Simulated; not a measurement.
## CuH: where the heat goes in a short trajectory

Theory: DFT PBE, scalar-relativistic, plane waves, PAW. Settings: plane waves to 420 eV, k-mesh 2×2×2 (shifted by 0.5, 0.5, 0.5 steps), Fermi–Dirac smearing 0.1 eV. The mesh is coarse. No spin polarisation.

16 atoms start on the lattice sites below (V = 139.1 Å³, 1.04 times the source cell's; static pressure -6.25 GPa, largest force component 0.04 eV/Å) with velocities drawn for 1200 K; Nosé–Hoover thermostat aiming at the same temperature, at which the real crystal may have melted, fixed cell, 91 steps of 0.5 fs.

```
CELL_PARAMETERS angstrom
-1.46553 2.53838 -4.67472
-1.46553 2.53838 4.67472
5.86214 0.00000 0.00000
ATOMIC_POSITIONS crystal
Cu 0.33333 0.33333 0.16667
Cu 0.83333 0.83333 0.16667
Cu 0.33333 0.33333 0.66667
Cu 0.83333 0.83333 0.66667
Cu 0.91667 0.41667 0.33333
Cu 0.41667 0.91667 0.33333
Cu 0.91667 0.41667 0.83333
Cu 0.41667 0.91667 0.83333
H 0.14083 0.52583 0.16667
H 0.64083 0.02583 0.16667
H 0.14083 0.52583 0.66667
H 0.64083 0.02583 0.66667
H 0.72417 0.60917 0.33333
H 0.22417 0.10917 0.33333
H 0.72417 0.60917 0.83333
H 0.22417 0.10917 0.83333
```

```csv
t (fs),T (K),kinetic energy (meV/atom),potential energy over the first frame (meV/atom),P with the kinetic part (GPa)
0.0,1200,145.4,0.0,-4.35
3.0,1057,128.1,17.3,-3.78
6.0,811,98.3,47.3,-2.85
9.0,773,93.7,51.9,-2.69
12.0,846,102.5,43.2,-2.93
15.0,865,104.8,41.2,-2.90
18.0,862,104.4,41.8,-2.74
21.0,865,104.9,41.7,-2.64
24.0,862,104.4,42.5,-2.62
27.0,805,97.6,49.7,-2.57
30.0,733,88.8,58.9,-2.51
33.0,677,82.0,66.2,-2.42
36.0,735,89.0,59.7,-2.55
39.0,847,102.7,46.7,-2.63
42.0,829,100.5,49.7,-2.12
45.0,707,85.6,65.3,-1.27
```

T counts 3N − 3 degrees of freedom. Means over every step of the second half, not only the rows shown: T = 776 K, kinetic energy 94.1 meV/atom, potential energy 54.5 meV/atom, P = -2.37 GPa.

Does the potential energy follow equipartition for harmonic vibrations?

In a harmonic crystal each vibration holds as much potential as kinetic energy on average, here 94.1 meV/atom. The run has 54.5, a ratio of 0.58. The deficit can mean that slow modes haven't yet taken up their share, that the thermostat is still feeding kinetic energy, or that the atoms found a lower arrangement than the start. So short a run gives a rough mean. T is still well under the temperature that the thermostat aims for.

Split the rise of pressure into the kinetic part and the rest. Can a thermal Grüneisen parameter be estimated?

The program counts the kinetic part as N k_B T/V = 1.23 GPa. The pressure lies 3.88 GPa over the static one in all, so the forces add 2.65 GPa. The potential energy lies far under its harmonic share, so slow or unstable modes may dominate and no γ is drawn.

Cost: 1 run of about 4.8 core-minutes (earlier runs that led there not counted), on AMD EPYC 7B13 (Zen 3) (shared hosts).